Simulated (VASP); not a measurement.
VO2, 3 atoms in the cell. Symmetry: C2/m, No. 12, monoclinic system. The conventional cell has a = 5.024 Å, b = 3.067 Å, c = 5.048 Å, α = 90.00°, β = 107.92°, γ = 90.00°. Around V (site symmetry 2/m) lie 6 O at 1.89 to 2.02 Å. O (site symmetry m) is surrounded by 3 V at 1.89 to 2.02 Å. The cell comes from a database or a generator and needn't be the stable form of this composition.

```yaml
Program: VASP 6.6.1
Task: single point
Functional: PBE
Potentials_or_basis: VASP PAW PBE potentials, release 54 (V_sv, O)
Cutoff: 520 eV
k_mesh: 10 × 10 × 6
Occupations: gaussian, width 0.1 eV
Spin: collinear spin, ferromagnetic start
Starting_moments: "[2.0, 0.0, 0.0] μB"
Further_INCAR_settings: ALGO = Fast; EDIFF = 1.00e-06
```

Potentials or basis: VASP PAW PBE potentials, release 54 (V_sv, O).

Command:

```console
$ python run.py
```

Hardware: 1 thread of Intel(R) Xeon(R) Platinum 8259CL CPU @ 2.50GHz (Skylake/Cascade Lake), on a shared host.

Estimate the wall time of this run.

Run time: 4.2 min on 1 thread of Intel(R) Xeon(R) Platinum 8259CL CPU @ 2.50GHz (Skylake/Cascade Lake) (shared host), peak memory 0.3 GiB. Counts: scf iterations 18, k points 172.
